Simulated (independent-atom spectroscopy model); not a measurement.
PrBi: electron mean free paths

Material: PrBi, density 8.67 g/cm³ (from a cell in the Crystallography Open Database). Computed with TPP-2M (inelastic) and free-atom Dirac partial waves (elastic, transport); the effective attenuation length for overlayers is L = λ(1 − 0.738 ω) with albedo ω = λ/(λ + λ_tr). The TPP-2M gap parameter is set to 0, which shortens the paths if the solid is an insulator. Both formulas are extrapolated above 2 keV.

TPP-2M valence count per formula unit: 14; free-electron plasmon energy 17.0 eV.

```
energy (eV)  inelastic λ (nm)  elastic (nm)  transport (nm)  albedo  attenuation length (nm)
        100             0.532         0.314            1.43   0.271                    0.426
        389              1.05         0.593            2.68   0.281                    0.829
        700              1.57         0.811            3.65   0.300                     1.22
       1180              2.31          1.06            5.76   0.286                     1.82
       1200              2.34          1.07            5.86   0.285                     1.85
       1400              2.63          1.15            6.82   0.278                     2.09
       5000              7.29          2.28            31.9   0.186                     6.29
      10000              13.0          3.41            84.2   0.134                     11.7
```
